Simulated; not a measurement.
EuCd2Sb2:

```xyz
5
Lattice="4.7439 0.0000 0.0000 -2.3720 4.1084 0.0000 0.0000 0.0000 7.7045" Properties=species:S:1:pos:R:3 pbc="T T T"
Eu    0.0000    0.0000    0.0000
Sb    0.0000    2.7389    1.8921
Sb    2.3720    1.3695    5.8124
Cd    0.0000    2.7389    4.8900
Cd    2.3720    1.3695    2.8145
```

The cell is a database's computed one.

Base run:

```yaml
Program: an electronic-structure code
Functional: PBEsol
Potentials_or_basis: built-in PAW
Cutoff: 420 eV
Density_cutoff: 1680 eV
k_mesh: 7 × 7 × 4
Occupations: fermi-dirac, width 0.05 eV
Spin: collinear spin, ferromagnetic start
Starting_moments: "[7.0, 0.0, 0.0, 0.0, 0.0] μB"
```

Its results: band gap on the k mesh none (metal or under the smearing width); pressure -2.1 GPa; net moment 6.96 μB per cell; site moments Eu +6.85; Sb -0.02; Cd -0.00 μB; largest force 0.018 eV/Å.

**Question.** The run is repeated on the same cell with these changes: functional from PBEsol to BLYP. What comes out?

**Answer.** Band gap on the k mesh none (metal or under the smearing width); pressure 3.7 GPa; net moment 6.96 μB per cell; site moments Eu +6.86; Sb -0.02; Cd +0.00 μB; largest force 0.225 eV/Å.

BLYP binds less tightly than PBEsol, so the same cell stands under more pressure.

Caveats: spin-orbit coupling is left out, which moves the levels of the heavy elements; a cell with one magnetic atom can't hold antiferromagnetic order, which such compounds often take; without U or exact exchange the f levels are misplaced, which can close gaps and shift moments and volumes; the PAW data sets come from PBE, with cores solved anew for the run's functional, which leaves a small shift of forces and pressure; the potentials were made for another functional, which shifts forces and pressure (some runs).

Not every run made on this cell is shown here.

Wall-clock times with 5 atoms in the input: BLYP band structure, 30 s on 2 threads of Intel Xeon 6975P-C (Granite Rapids); PBEsol band structure, 35 s on 2 threads of AMD EPYC 9R14 (Zen 4). Launch command: `dft run input.yaml --threads 2 --pin off --max-ram 5632MiB --backend cpu --events-out ev --progress --plain --runs-dir out`. The times give a sense of scale, and aren't a controlled comparison. The hosts were shared, and the program was a development build.
